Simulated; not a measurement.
Runs of the program on TiAl. Symmetry: P-6m2, No. 187, hexagonal system. The conventional cell has a = 2.867 Å, b = 2.867 Å, c = 4.678 Å, α = 90.00°, β = 90.00°, γ = 120.00°. Ti (site symmetry -6m2) has 6 Al at 2.87 Å and 6 Ti at 2.87 Å as nearest neighbours. Al (site symmetry -6m2) is surrounded by 6 Ti at 2.87 Å and 6 Al at 2.87 Å. The cell comes from a database or a generator and needn't be the stable form of this composition.

```tsv
level	cell	target pressure (GPa)	gap on the mesh (eV)	pressure (GPa)	relaxed volume (Å³/atom)
PBEsol	relaxed to 5 GPa	5	none	5.0	-
PBEsol	relaxed	-	none	0.0	(a)
PBEsol	relaxed to 2 GPa	2	none	2.0	-
PBEsol	relaxed to 30 GPa	30	none	30.0	-
PBEsol+D3(BJ)-ATM	relaxed	-	none	0.0	15.66
```

Alike in all rows: task relaxation of cell and atoms; potentials or basis built-in PAW; no spin polarisation; k mesh 11 × 11 × 6; cutoff (eV) 420; smearing fermi-dirac 0.05 eV.

Problem. Estimate the missing entries.

Solution. (a) 16.23.

Caveats: the plane-wave basis is chosen anew once the cell has moved, so the energies of steps on either side of that aren't comparable; the PAW data sets come from PBE, with cores solved anew for the run's functional, which leaves a small shift of forces and pressure; the volume moved by over 15 % (some runs); pairwise dispersion overbinds metals, which lowers pressure and volume (some runs).

A gap of «none» marks a metal or a gap under the smearing width.

Cost: 5 timed runs behind this (inputs of 2 atoms) took 5.9 to 9.3 s of wall time each (median 7.4 s), on 2 threads of AMD EPYC 7R13 (Zen 3). Launch command: `dft run input.yaml --threads 2 --pin off --max-ram 5632MiB --backend cpu --events-out ev --progress --plain --runs-dir out`. The hosts were shared, and the program was a development build.
